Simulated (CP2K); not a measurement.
Sr3SnO:

```
Sn Sr O
1.0
     5.12000    0.00000    0.00000
     0.00000    5.12000    0.00000
     0.00000    0.00000    5.12000
Sn Sr O
1 3 1
Direct
  0.00000 0.00000 0.00000
  0.50000 0.50000 0.00000
  0.50000 0.00000 0.50000
  0.00000 0.50000 0.50000
  0.50000 0.50000 0.50000
```

Base run:

```yaml
Program: CP2K 2026.2
Functional: PBEsol
Potentials_or_basis: POTENTIAL_UZH Sn GTH-PBE-q4, Sr GTH-PBE-q10, O GTH-PBE-q6; TZVP-MOLOPT-PBE-GTH basis
Density_cutoff: 8163 eV
k_mesh: 5 × 5 × 5
Occupations: fermi-dirac, width 0.01 eV
Spin: no spin polarisation
```

Its results: pressure 0.3 GPa.

Task: The run is repeated on the same cell with these changes: functional from PBEsol to PBE; occupations from fermi-dirac, width 0.01 eV to fermi-dirac, width 0.05 eV. What comes out?

Result: Pressure 2.1 GPa.

Caveats: the basis of atomic orbitals isn't converged, which shifts pressures, moduli and gaps; the potentials were made for another functional, which shifts forces and pressure (some runs).

Wall-clock times with 5 atoms in the input: PBEsol band structure, 17 s; PBE band structure, 17 s. They ran on 2 MPI ranks of Arm Neoverse V2. This isn't a like-for-like benchmark. The hosts were shared with other jobs, which can slow a run.
